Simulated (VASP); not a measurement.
A run of VASP 6.6.1 is set up as follows.

Contents of INCAR:

```
PREC = Accurate
ENCUT = 520
EDIFF = 1E-7
ISMEAR = 0
SIGMA = 0.1
LREAL = F
LASPH = T
NELM = 100
ALGO = Normal
ISIF = 2
LWAVE = F
LCHARG = T
GGA = PE
LELF = T
LVHAR = T
NBANDS = 16
```

KPOINTS

```
regular mesh
0
Gamma
  14 14 14
```

Contents of POSCAR:

```
SiRu
1.0
    2.9935523808      0.0000000000      0.0000000000
    0.0000000000      2.9935523808      0.0000000000
    0.0000000000      0.0000000000      2.9935523808
Si Ru
1 1
Direct
    0.5000000000      0.5000000000      0.5000000000
    0.0000000000      0.0000000000      0.0000000000
```

Potentials or basis: VASP PAW PBE potentials, release 64 (Si, Ru_pv).

Launch:

```bash
$ cat potpaw_PBE.64/Si/POTCAR potpaw_PBE.64/Ru_pv/POTCAR > POTCAR
$ mpirun -np 1 vasp_std > vasp.out
```

**Question.** What does it give for the pressure?

**Answer.** -12.8 GPa.

**Question.** Predict the band gap on the k mesh.

**Answer.** None (metal or under the smearing width).

Run time: the PBE single point behind this (2 atoms in its input) took 13 s of wall time on one MPI rank of Intel Xeon 6975P-C (Granite Rapids). The host was shared with other jobs, which can slow a run.
